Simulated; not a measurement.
FeSi2

Computed with an electronic-structure code (plane waves, PAW, 420 eV cutoff): PBE, scalar-relativistic, collinear spin, Γ-centred 12×12×8 mesh, 0.05 eV Gaussian smearing. The datasets are the program's generated set soft_2.

Space group P4/mmm (No. 123). a = 2.703 Å, b = 2.703 Å, c = 5.140 Å, α = 90.00°, β = 90.00°, γ = 90.00°
```json
{"atom": "Fe", "site": "1a", "symmetry": "4/mmm", "x": "0.0000", "y": "0.0000", "z": "0.0000"}
{"atom": "Si", "site": "2h", "symmetry": "4mm", "x": "0.5000", "y": "0.5000", "z": "0.2723"}
```

The chain of runs began from a cell as deposited in COD, expanded in volume.

The run used a cell of 3 atoms; the mesh refers to it.

| Item | Value |
| --- | --- |
| Volume | 12.52 Å³/atom |
| Bader charges | Fe -0.45; Si 0.23 e |
| Formation energy from the elements (0 K, uncorrected) | -0.38 eV/atom |
| Bulk modulus (Birch–Murnaghan) | 180 GPa |
| Pressure derivative B0′ | 5.4 |

(1) Estimate the site spin moments at this level of theory (PBE).

(2) What does PBE give for the band gap?

Answers:

(1) Fe 0.07 μB.

(2) zero (metallic).

**What was measured.** A cell as deposited of tetragonal FeSi2 (space group P4/mmm), temperature not stated, from the Crystallography Open Database (2012, doi:10.1127/0935-1221/2012/0024-2237), has a, c = 2.696, 5.147 Å and 12.47 Å³/atom.

**Against experiment.** PBE gives 2.703, 5.140 Å and 12.52 Å³/atom, +0.4 % in volume (+0.1 % in length) from the database's cell. Agreement this close is partly luck: the calculation is for a static lattice, the crystal has zero-point motion and thermal expansion.

The run wasn't fully tested for a lower electronic state. So small a moment in a metal hangs on mesh and smearing, and semilocal functionals can overstate it, so the real crystal may have none. Site moments are of spin, integrated over atomic spheres.

Timing: 8 of the runs behind this (inputs of 3 atoms) needed 15 to 18 s of wall time each (median 17 s), on 4 threads of Arm Neoverse V1. Launch command: `dft run input.yaml --threads 4 --pin off --max-ram 7168MiB --backend cpu --events-out ev --progress --plain --runs-dir out`. The hosts were shared, and the program was a development build.
